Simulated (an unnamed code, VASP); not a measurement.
## Two plane-wave programs on NbH2

```xyz
3
Lattice="0.0000 2.2799 2.2799 2.2799 0.0000 2.2799 2.2799 2.2799 0.0000" Properties=species:S:1:pos:R:3 pbc="T T T"
Nb    0.0000    0.0000    0.0000
H     1.1400    1.1400    1.1400
H     3.4199    3.4199    3.4199
```

Alike in both runs: task single point; functional PBE; k mesh 16 × 16 × 16; occupations gaussian, width 0.1 eV; no spin polarisation.

|  | VASP | unnamed code |
| --- | --- | --- |
| version | VASP 6.6.1 | unnamed code |
| potentials or method | VASP PAW PBE potentials, release 64 (Nb_sv, H) | scalar-relativistic, plane waves, PAW |
| plane-wave cutoff (eV) | 520 | 420 |
| valence electrons in the cell | 15 | 15 |

The unnamed code gave:

```
gap on the k mesh at the Fermi level (eV) : none
pressure (GPa)                            : 0.0
```

Question: What did VASP give for the same quantities?

Answer: gap on the k mesh at the Fermi level (eV): none; pressure (GPa): -0.5.

A gap of «none» marks a metal or a gap that the smearing closes. The functional is the same, so the differences come from potentials, cutoffs and numerics.

Cost of the runs:

|  | VASP | unnamed code |
| --- | --- | --- |
| wall time | not given | 25 s |
| run on | 1 core | 1 thread |
| processor | AMD EPYC 9R45 (Zen 5) | AMD EPYC 7R43 (Zen 3) |
| launch command | `mpirun -np 1 vasp_std > vasp.out` | `dft run input.yaml --threads 1 --pin off --max-ram 2560MiB --backend cpu --events-out ev --progress --plain --runs-dir out` |

Each run was timed once on a host shared with other jobs, which can slow it. A time includes anything else that the run computed. The unnamed code was a development build. These times show the scale of the cost.
